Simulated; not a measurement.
MnRh:

```
Rh Mn
1.0
     2.77893    0.00000    0.00000
     0.00000    2.77893    0.00000
     0.00000    0.00000    3.56000
Rh Mn
1 1
Direct
  0.50000 0.50000 0.50000
  0.00000 0.00000 0.00000
```

| Property | Result |
| --- | --- |
| Program | unnamed code |
| Task | relaxation of cell and atoms |
| Functional | BLYP |
| Dispersion | D3(BJ) |
| Potentials or basis | built-in PAW |
| Cutoff | 420 eV (not typed: the program's choice for these potentials) |
| k mesh | 10 × 10 × 8 |
| Occupations | fermi-dirac, width 0.05 eV |
| Spin | collinear spin, ferromagnetic start |
| Starting moments | [0.6, 4.0] μB |

At the start: volume 13.75 Å³/atom.

Task: Where does the relaxation end?

Result: It ends after 11 steps and the volume is 13.65 Å³/atom (-0.7 %); space group Pm-3m (No. 221, to 0.05 Å); moment 4.11 μB per cell.

Step by step:
```
step  energy change (eV)  largest force (eV/Å)  volume (Å³)
   1              0.0000                0.0000        27.49
   2             -0.0315                0.0000        26.70
   3             -0.0702                0.0000        26.76
   4             -0.1437                0.0000        27.12
   5             -0.1646                0.0000        27.12
   6             -0.1692                0.0000        27.26
   7             -0.1704                0.0000        27.27
   8             -0.1704                0.0000        27.26
   9             -0.1742                0.0000        27.26
  10             -0.1743                0.0000        27.31
  11             -0.1743                0.0000        27.31
```

Final structure:
```yaml
crystal:
  lattice:
    - [3.01477, 0.00000, 0.00000]
    - [0.00000, 3.01477, 0.00000]
    - [0.00000, 0.00000, 3.00465]
  atoms:
    - { symbol: Rh, position: [0.50000, 0.50000, 0.50000] }
    - { symbol: Mn, position: [0.00000, 0.00000, 0.00000] }
```

Caveat: the plane-wave basis is chosen anew once the cell has moved, so the energies of steps on either side of that aren't comparable; pairwise dispersion overbinds metals, which lowers pressure and volume; the PAW data sets come from PBE, with cores solved anew for the run's functional, which leaves a small shift of forces and pressure.

Timing: the BLYP+D3(BJ) cell relaxation behind this (2 atoms in its input) took 74 s on 2 threads of Arm Neoverse V1, with a peak memory of 0.43 GiB. Launch command: `dft run input.yaml --threads 2 --pin off --max-ram 5632MiB --backend cpu --events-out ev --progress --plain --runs-dir out`. The host was shared, and the program was a development build.
